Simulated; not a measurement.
# Rb₂In₃: competing structures

Theory: DFT PBE, scalar-relativistic, plane waves, PAW. Settings: cutoff 420 eV, Γ-centred meshes no coarser than 0.19 Å⁻¹ for metals and 0.3 Å⁻¹ for insulators (2π included), Gaussian smearing.

All energies are static (0 K, no zero-point motion). Only the structures computed here compete, so a lower one can exist. The k mesh leaves about 4 meV/atom of noise in metals. No run is spin-polarised.

```csv
#,started from,space group,atoms,V (Å³/atom),ΔE (meV/atom),gap on mesh (eV)
1,database cell,I4/mmm (No. 139),10,39.9,0,0.00
2,"corundum type, changed",R-3c (No. 167),10,47.2,338,0.00
```

The lowest structure: Space group I4/mmm (No. 139), tetragonal, a = 7.036 Å, c = 16.099 Å. Rb on Wyckoff site e (2 atoms of the primitive cell) has 1 Rb at 3.56 Å, 1 In at 3.89 Å, 4 Rb at 4.17 Å and 8 In at 4.20 Å; around Rb on Wyckoff site d (2 atoms of the primitive cell) lie 4 In at 3.88 Å, 4 Rb at 4.17 Å and 4 In at 4.27 Å; In on Wyckoff site i (4 atoms of the primitive cell) is coordinated by 3 In at 2.88–2.94 Å and 2 In at 3.16 Å; In on Wyckoff site e (2 atoms of the primitive cell) is coordinated by 4 In at 3.16 Å. Its energy against the elements is -0.14 eV/atom. The zero of energy is the lowest elemental structures computed at the same level; no fitted shifts are applied.

```cif
data_structure
_symmetry_space_group_name_H-M 'I4/mmm'
_symmetry_Int_Tables_number 139
_cell_length_a 7.0365
_cell_length_b 7.0365
_cell_length_c 16.0988
_cell_angle_alpha 90.000
_cell_angle_beta 90.000
_cell_angle_gamma 90.000
_cell_volume 797.08
loop_
_atom_site_label
_atom_site_type_symbol
_atom_site_symmetry_multiplicity
_atom_site_Wyckoff_symbol
_atom_site_fract_x
_atom_site_fract_y
_atom_site_fract_z
_atom_site_occupancy
Rb1 Rb 4 e 0.50000 0.50000 0.11054 1
Rb2 Rb 4 d 0.50000 0.00000 0.25000 1
In1 In 8 i 0.00000 0.70455 0.00000 1
In2 In 4 e 0.50000 0.50000 0.35226 1
```

The second: Space group R-3c (No. 167), trigonal, a = 8.904 Å, c = 20.623 Å. Around Rb lie 1 Rb at 3.65 Å and 6 In at 3.70–3.78 Å; around In lie 2 In at 3.11 Å.

Timing: 6 of the runs behind this took 4.5 s to 9.7 min of wall time each (median 67 s), on 1 to 2 threads of various AMD EPYC, Arm Neoverse and Intel Xeon processors (where recorded). Launch command of the longest: `dft run input.yaml --threads 1 --pin off --max-ram 2560MiB --backend cpu --events-out ev --progress --plain --runs-dir out`. Some hosts were shared, and the program was a development build.
